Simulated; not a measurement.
**Sn: equation of state with PBE**

Crystal: Sn.

```
CELL_PARAMETERS angstrom
0.00000 3.23334 3.23334
3.23334 0.00000 3.23334
3.23334 3.23334 0.00000
ATOMIC_POSITIONS crystal
Sn 0.75000 0.75000 0.75000
Sn 0.50000 0.50000 0.50000
```

This isn't the form of Sn at room conditions, which is tetragonal (white tin).

| Item | Value |
| --- | --- |
| Program | unnamed code |
| Task | equation of state |
| Functional | PBE |
| Potentials or basis | built-in PAW |
| Cutoff | 420 eV |
| Density cutoff | 1680 eV |
| k mesh | 7 × 7 × 7 |
| Occupations | fermi-dirac, width 0.05 eV |
| Spin | no spin polarisation |

```
Equilibrium volume : 36.86 Å³/atom (rough: see the caveat)
Bulk modulus       : 36 GPa (rough)
```

Energy against volume, from the lowest point:
| volume (Å³/atom) | energy (meV/atom) |
| --- | --- |
| 31.775 | 101.29 |
| 32.451 | 72.14 |
| 33.127 | 48.62 |
| 33.803 | 30.13 |
| 34.479 | 16.17 |
| 35.155 | 6.28 |
| 35.831 | 0.00 |

All runs of the series together: 20 s on 2 threads of Intel(R) Xeon(R) Platinum 8259CL CPU @ 2.50GHz (Skylake/Cascade Lake), with other jobs on the host.

Caveat: the minimum lies near or beyond the end of the volumes run.
